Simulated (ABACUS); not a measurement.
# InRh (Pm-3m) in ABACUS: notebook

The runs below take InRh through relaxation of cell and atoms, with PBE.

Program: ABACUS 3.10.1. These are calculated values, not measurements. Logs are shortened: lines on timing, memory, paths and dates and some standing lists are left out, and cuts for length are marked.

## (1) The crystal as given

The structure is cubic, space group Pm-3m (No. 221). Conventional cell: a = 3.196 Å, b = 3.196 Å, c = 3.196 Å, α = 90.00°, β = 90.00°, γ = 90.00°. In (site symmetry m-3m) has 8 Rh at 2.77 Å as nearest neighbours. Around Rh (site symmetry m-3m) lie 8 In at 2.77 Å.

## (2) Relaxation of cell and atoms, PBE, target pressure 20 GPa, at which the enthalpy is minimised

The input, run_abacus.py:

```python
"""ABACUS run from a structure file: ASE reads it, the script writes STRU, KPT and INPUT."""
import re
import subprocess
import spglib
from ase import Atoms
from ase.io import read
from ase.units import Bohr

atoms = read("InRh.cif")
cell, frac, numbers = spglib.standardize_cell((atoms.cell[:], atoms.get_scaled_positions(), atoms.numbers), to_primitive=True, symprec=1e-4)
atoms = Atoms(numbers=numbers, cell=cell, scaled_positions=frac, pbc=True)  # the primitive cell
atoms = atoms[(-atoms.numbers).argsort(kind="stable")]  # ABACUS lists atoms element by element
pseudo = {'In': 'In.upf', 'Rh': 'Rh.upf'}
orbital = {}
magmoms = None
kmesh = [6, 6, 6]
params = {
    'suffix': 'InRh',
    'calculation': 'cell-relax',
    'basis_type': 'pw',
    'pseudo_dir': './',
    'symmetry': 1,
    'dft_functional': 'pbe',
    'ecutwfc': 89,
    'pseudo_rcut': 7,
    'nspin': 1,
    'nbands': 19,
    'ks_solver': 'dav',
    'smearing_method': 'fd',
    'smearing_sigma': 0.00367493,
    'scf_thr': 1e-08,
    'scf_nmax': 100,
    'mixing_type': 'broyden',
    'mixing_beta': 0.7,
    'cal_force': 1,
    'cal_stress': 1,
    'relax_nmax': 60,
    'force_thr_ev': 0.005,
    'relax_method': 'cg',
    'out_stru': 1,
    'stress_thr': 0.2,
    'press1': 200,
    'press2': 200,
    'press3': 200,
    'kpar': 4,
}

symbols = atoms.get_chemical_symbols()
elements = list(dict.fromkeys(symbols))
lines = ["ATOMIC_SPECIES"] + [f"{e} {atoms.get_masses()[symbols.index(e)]:.4f} {pseudo[e]}" for e in elements]
if orbital:
    lines += ["", "NUMERICAL_ORBITAL"] + [orbital[e] for e in elements]
lines += ["", "LATTICE_CONSTANT", f"{1 / Bohr:.10f}", "", "LATTICE_VECTORS"]
lines += [" ".join(f"{x:.10f}" for x in v) for v in atoms.cell]
lines += ["", "ATOMIC_POSITIONS", "Direct"]
for e in elements:
    lines += ["", e, "0.0", str(symbols.count(e))]
    for i, p in enumerate(atoms.get_scaled_positions(wrap=False)):
        if symbols[i] == e:
            mag = "" if magmoms is None else " mag " + " ".join(str(x) for x in (magmoms[i] if isinstance(magmoms[i], list) else [magmoms[i]]))
            lines.append(" ".join(f"{x:.10f}" for x in p) + " 1 1 1" + mag)
open("STRU", "w").write("\n".join(lines) + "\n")
open("KPT", "w").write("K_POINTS\n0\nGamma\n%d %d %d 0 0 0\n" % tuple(kmesh))
open("INPUT", "w").write("INPUT_PARAMETERS\n" + "".join(f"{k:<20s}{v}\n" for k, v in params.items()))

done = subprocess.run(['mpirun', '-np', '4', 'abacus'])
if done.returncode:
    raise SystemExit(done.returncode)
log = open("OUT.InRh/running_cell-relax.log").read()
print("final energy (eV):", re.findall(r"FINAL_ETOT_IS (\S+)", log))
```

The input, InRh.cif:

```cif
data_InRh
_cell_length_a 3.19600000
_cell_length_b 3.19600000
_cell_length_c 3.19600000
_cell_angle_alpha 90.00000000
_cell_angle_beta 90.00000000
_cell_angle_gamma 90.00000000
_space_group_name_H-M_alt 'Pm-3m'
_space_group_name_Hall '-P 4 2 3'
_space_group_IT_number 221
loop_
_space_group_symop_operation_xyz
'x,y,z'
'-x,-y,-z'
'-y,x,z'
'y,-x,-z'
'-x,-y,z'
'x,y,-z'
'y,-x,z'
'-y,x,-z'
'x,-y,-z'
'-x,y,z'
'-y,-x,-z'
'y,x,z'
'-x,y,-z'
'x,-y,z'
'y,x,-z'
'-y,-x,z'
'z,x,y'
'-z,-x,-y'
'z,-y,x'
'-z,y,-x'
'z,-x,-y'
'-z,x,y'
'z,y,-x'
'-z,-y,x'
'-z,x,-y'
'z,-x,y'
'-z,-y,-x'
'z,y,x'
'-z,-x,y'
'z,x,-y'
'-z,y,x'
'z,-y,-x'
'y,z,x'
'-y,-z,-x'
'x,z,-y'
'-x,-z,y'
'-y,z,-x'
'y,-z,x'
'-x,z,y'
'x,-z,-y'
'-y,-z,x'
'y,z,-x'
'-x,-z,-y'
'x,z,y'
'y,-z,-x'
'-y,z,x'
'x,-z,y'
'-x,z,-y'
loop_
_atom_site_label
_atom_site_type_symbol
_atom_site_symmetry_multiplicity
_atom_site_Wyckoff_symbol
_atom_site_fract_x
_atom_site_fract_y
_atom_site_fract_z
_atom_site_occupancy
In1 In 1 b 0.5000000000 0.5000000000 0.5000000000 1
Rh1 Rh 1 a 0.0000000000 0.0000000000 0.0000000000 1
```

Potentials or basis: PseudoDojo NC SR 0.4.1 PBE standard, plane waves.

Command:

```
$ OMP_NUM_THREADS=1 python run_abacus.py > log
```

running log:

```text
ABACUS v3.10.1

               Atomic-orbital Based Ab-initio Computation at UStc

 ------------------------------------------------------------------------------------

 READING GENERAL INFORMATION
                           global_out_dir = OUT.InRh/
                           global_in_card = INPUT
                               pseudo_dir = ./
                              orbital_dir =
                                    DSIZE = 4
                                    GSIZE = 1

 READING UNITCELL INFORMATION
                                    ntype = 2
                  lattice constant (Bohr) = 1.88973
              lattice constant (Angstrom) = 1

 READING ATOM TYPE 1
                               atom label = In
                      L=0, number of zeta = 1
                      L=1, number of zeta = 1
                      L=2, number of zeta = 1
             number of atom for this type = 1

 READING ATOM TYPE 2
                               atom label = Rh
                      L=0, number of zeta = 1
                      L=1, number of zeta = 1
                      L=2, number of zeta = 1
             number of atom for this type = 1

                        TOTAL ATOM NUMBER = 2
DIRECT COORDINATES
    atom                   x                   y                   z     mag                  vx                  vy                  vz
taud_In1            0.5000000000        0.5000000000        0.5000000000  0.0000        0.0000000000        0.0000000000        0.0000000000
taud_Rh1            0.0000000000        0.0000000000        0.0000000000  0.0000        0.0000000000        0.0000000000        0.0000000000

                          Volume (Bohr^3) = 220.301
                             Volume (A^3) = 32.6452

 Lattice vectors: (Cartesian coordinate: in unit of a_0)
               +3.196                  +0                  +0
                   +0              +3.196                  +0
                   +0                  +0              +3.196
 Reciprocal vectors: (Cartesian coordinate: in unit of 2 pi/a_0)
            +0.312891                  -0                  +0
                   -0           +0.312891                  -0
                   +0                  -0           +0.312891
 The esolver type has been set to : ksdft_pw

                PAO radial cut off (Bohr) = 7

 Read in pseudopotential file is In.upf
                     pseudopotential type = NC
          exchange-correlation functional = PBE
                 nonlocal core correction = 1
                        valence electrons = 13
                                     lmax = 2
                           number of zeta = 3
                     number of projectors = 6
                           L of projector = 0
[... 5 lines left out ...]
                PAO radial cut off (Bohr) = 7

 Read in pseudopotential file is Rh.upf
                     pseudopotential type = NC
          exchange-correlation functional = PBE
                 nonlocal core correction = 1
                        valence electrons = 17
                                     lmax = 2
                           number of zeta = 4
                     number of projectors = 6
                           L of projector = 0
                           L of projector = 0
                           L of projector = 1
                           L of projector = 1
                           L of projector = 2
                           L of projector = 2
     initial pseudo atomic orbital number = 19

 SETUP THE ELECTRONS NUMBER
            electron number of element In = 13
      total electron number of element In = 13
            electron number of element Rh = 17
      total electron number of element Rh = 17
            AUTOSET number of electrons:  = 30
                           occupied bands = 15
                                   NBANDS = 19
                                   NLOCAL = 18

%%%%%%%%%%%%%%%%%%%%%%%%%%%%%%%%%%%%%%%%%%%%%%%%%%%%%%%%%%%%%%%%%%%%%%%%%%%%%%%%%%%%%%%%%%%%%%%%%%%%%%%%%%
 Warning: the number of valence electrons in pseudopotential > 3 for In: [Kr] 4d10 5s2 5p1
 Warning: the number of valence electrons in pseudopotential > 9 for Rh: [Kr] 4d8 5s1
 Pseudopotentials with additional electrons can yield (more) accurate outcomes, but may be less efficient.
 If you're confident that your chosen pseudopotential is appropriate, you can safely ignore this warning.
%%%%%%%%%%%%%%%%%%%%%%%%%%%%%%%%%%%%%%%%%%%%%%%%%%%%%%%%%%%%%%%%%%%%%%%%%%%%%%%%%%%%%%%%%%%%%%%%%%%%%%%%%%

 SETUP THE PLANE WAVE BASIS
 energy cutoff for charge/potential (unit:Ry) = 356
            fft grid for charge/potential = [ 40, 40, 40 ]
                        fft grid division = [ 1, 1, 1 ]
        big fft grid for charge/potential = [ 40, 40, 40 ]
                                     nbxx = 64000
                                     nrxx = 64000

 SETUP PLANE WAVES FOR CHARGE/POTENTIAL
                    number of plane waves = 24885
                         number of sticks = 1041

 PARALLEL PW FOR CHARGE/POTENTIAL
     PROC   COLUMNS(POT)             PW
        1           1041          24885
 --------------- sum -------------------
        1           1041          24885
                            number of |g| = 276
                                  max |g| = 32.1115
                                  min |g| = 0

----------- Double Check Mixing Parameters Begin ------------
mixing_type: broyden
mixing_beta: 0.7
mixing_gg0: 1
mixing_gg0_min: 0.1
mixing_ndim: 8
----------- Double Check Mixing Parameters End ------------

 LATTICE VECTORS: (CARTESIAN COORDINATE: IN UNIT OF A0)
               +3.196                  +0                  +0
                   +0              +3.196                  +0
                   +0                  +0              +3.196
                       right hand lattice = 1
                                   NORM_A = 3.196
                                   NORM_B = 3.196
                                   NORM_C = 3.196
                           ALPHA (DEGREE) = 90
                           BETA  (DEGREE) = 90
                           GAMMA (DEGREE) = 90

 The lattice vectors have been changed (STRU_SIMPLE.cif)

(for optimal symmetric configuration:)
                             BRAVAIS TYPE = 1
                     BRAVAIS LATTICE NAME = 01. Cubic P (simple)
                                    ibrav = 1
                                    IBRAV = 1
                                  BRAVAIS = SIMPLE CUBIC
                       LATTICE CONSTANT A = 3.196
Original cell was already a primitive cell.
                        ROTATION MATRICES = 48
              PURE POINT GROUP OPERATIONS = 48
                   SPACE GROUP OPERATIONS = 48
                              POINT GROUP = O_h
               POINT GROUP IN SPACE GROUP = O_h

 SETUP K-POINTS
                                    nspin = 1
                   Input type of k points = Monkhorst-Pack(Gamma)
                                   nkstot = 216
                       right hand lattice = 1
(for reciprocal lattice: )
                             BRAVAIS TYPE = 1
                     BRAVAIS LATTICE NAME = 01. Cubic P (simple)
                                    ibrav = 1
                       right hand lattice = 1
(for k-lattice: )
                             BRAVAIS TYPE = 1
                     BRAVAIS LATTICE NAME = 01. Cubic P (simple)
                                    ibrav = 1
                       right hand lattice = 1
                        ROTATION MATRICES = 48
                               nkstot_ibz = 20
K-POINTS REDUCTION ACCORDING TO SYMMETRY
     IBZ    DIRECT_X    DIRECT_Y    DIRECT_Z  WEIGHT  ibz2bz
       1  0.00000000  0.00000000  0.00000000  0.0046       0
       2  0.16666667  0.00000000  0.00000000  0.0278       1
       3  0.33333333  0.00000000  0.00000000  0.0278       2
       4  0.50000000  0.00000000  0.00000000  0.0139       3
       5  0.16666667  0.16666667  0.00000000  0.0556       7
       6  0.33333333  0.16666667  0.00000000  0.1111       8
[... 12 lines left out ...]
      19  0.50000000  0.50000000  0.33333333  0.0278      93
      20  0.50000000  0.50000000  0.50000000  0.0046     129

                               nkstot now = 20
[... K-POINTS DIRECT COORDINATES: 20 rows ...]

           k-point number in this process = 5
       minimum distributed K point number = 5
[... stars of the k points ...]

[... K-POINTS CARTESIAN COORDINATES: 5 rows ...]

[... K-POINTS DIRECT COORDINATES: 5 rows ...]

 SETUP PLANE WAVES FOR WAVE FUNCTIONS
     energy cutoff for wavefunc (unit:Ry) = 89
              fft grid for wave functions = [ 40, 40, 40 ]
                    number of plane waves = 3743
                         number of sticks = 293

 PARALLEL PW FOR WAVE FUNCTIONS
     PROC   COLUMNS(POT)             PW
        1            293           3743
 --------------- sum -------------------
        1            293           3743

 SETUP NONLOCAL PSEUDOPOTENTIALS IN PLANE WAVE BASIS
 In non-local projectors:
 projector 1 L=0
 projector 2 L=0
 projector 3 L=1
 projector 4 L=1
 projector 5 L=2
 projector 6 L=2
 Rh non-local projectors:
 projector 1 L=0
 projector 2 L=0
 projector 3 L=1
 projector 4 L=1
 projector 5 L=2
 projector 6 L=2
      TOTAL NUMBER OF NONLOCAL PROJECTORS = 36

 Init Non-Local PseudoPotential table :
 Init Non-Local-Pseudopotential done.

                                     npwx = 3119

 Make real space PAO into reciprocal space.
       max mesh points in Pseudopotential = 701
     dq(describe PAO in reciprocal space) = 0.01
                                    max q = 1894

 number of pseudo atomic orbitals for In is 3
WARNING: norm of atomic wavefunction # 2 of atomic type In is 0.999278, renormalized
WARNING: norm of atomic wavefunction # 3 of atomic type In is 0.978005, renormalized

 number of pseudo atomic orbitals for Rh is 4
WARNING: norm of atomic wavefunction # 3 of atomic type Rh is 0.999879, renormalized
WARNING: norm of atomic wavefunction # 4 of atomic type Rh is 0.992569, renormalized

 -------------------------------------------
 STEP OF RELAXATION : 1
 -------------------------------------------
                                 init_chg = atomic

 PW ALGORITHM --------------- ION=   1  ELEC=   1--------------------------------
 Notice: Threshold on eigenvalues was too large.
 hsover_error=0.3 > DRHO=0.0649229
 Origin diag ethr = 0.01
 New diag ethr = 0.00021641

 Density error is 0.0671466748312
                          Error Threshold = 0.000216409566889
----------------------------------------------------------
     Energy           Rydberg                 eV
----------------------------------------------------------
 E_KohnSham     -367.5216220409      -5000.3881979588
 E_Harris       -370.5043240670      -5040.9699409492
 E_Fermi        1.3833278154         18.8211404909
----------------------------------------------------------

 PW ALGORITHM --------------- ION=   1  ELEC=   2--------------------------------
[... 1563 lines left out ...]
----------------------------------------------------------------
 TOTAL-STRESS (KBAR)
----------------------------------------------------------------
       200.0031062028         0.0000000000         0.0000000000
        -0.0000000000       200.0031062028         0.0000000000
        -0.0000000000        -0.0000000000       200.0031062028
----------------------------------------------------------------
 TOTAL-PRESSURE: 200.003106 KBAR

 Largest gradient in force is 0.000000 eV/A.
 Threshold is 0.005000 eV/A.

 Largest gradient in stress is 0.003106 kbar.
 Threshold is 0.200000 kbar.

 Relaxation is converged!

 --------------------------------------------
 !FINAL_ETOT_IS -5000.4584572620897234 eV
 --------------------------------------------
```

It took 31 s on 4 MPI ranks of Intel Xeon 6975P-C (Granite Rapids), shared host; peak memory 0.36 GiB.

Results:

| Quantity | Value |
| --- | --- |
| Free energy | -5000.4585 eV |
| Relaxed volume | 15.34 Å³/atom |
| Relaxed cell | a = 3.131 Å, b = 3.131 Å, c = 3.131 Å, α = 90.00°, β = 90.00°, γ = 90.00° |
| Space group after relaxing (to 0.05 Å) | Pm-3m (No. 221) |
| Energy change on relaxing (the enthalpy is what falls) | +79.2 meV/atom |
| Ionic steps | 16 |
| Pressure after relaxing | 20.0 GPa |
| Band gap on the k mesh | none (metal or under the smearing width) |

Step by step:
| step | energy change (eV) | largest force (eV/Å) | pressure (GPa) | volume (Å³) |
| --- | --- | --- | --- | --- |
| 1 | 0.0000 | 0.0000 | 6.62 | 32.65 |
| 2 | 1.2908 | 0.0000 | 71.84 | 26.42 |
| 3 | 0.1147 | 0.0000 | 17.03 | 31.06 |
| 4 | 0.1497 | 0.0000 | 19.40 | 30.75 |
| 5 | 0.1509 | 0.0000 | 19.49 | 30.74 |
| 6 | 0.1544 | 0.0000 | 19.71 | 30.71 |
| 7 | 0.1546 | 0.0000 | 19.73 | 30.71 |
| 8 | 0.1551 | 0.0000 | 19.76 | 30.71 |
| 9 | 0.1553 | 0.0000 | 19.77 | 30.70 |
| 10 | 0.1559 | 0.0000 | 19.81 | 30.70 |
| 11 | 0.1562 | 0.0000 | 19.85 | 30.70 |
| 12 | 0.1569 | 0.0000 | 19.88 | 30.69 |
| 13 | 0.1571 | 0.0000 | 19.89 | 30.69 |
| 14 | 0.1578 | 0.0000 | 19.94 | 30.68 |
| 15 | 0.1579 | 0.0000 | 19.94 | 30.68 |
| 16 | 0.1584 | 0.0000 | 20.00 | 30.68 |

Final structure:
```xyz
2
Lattice="3.1305 0.0000 0.0000 0.0000 3.1305 0.0000 0.0000 0.0000 3.1305" Properties=species:S:1:pos:R:3 pbc="T T T"
In    1.5653    1.5653    1.5653
Rh    0.0000    0.0000    0.0000
```

[end of part 1 of 2]
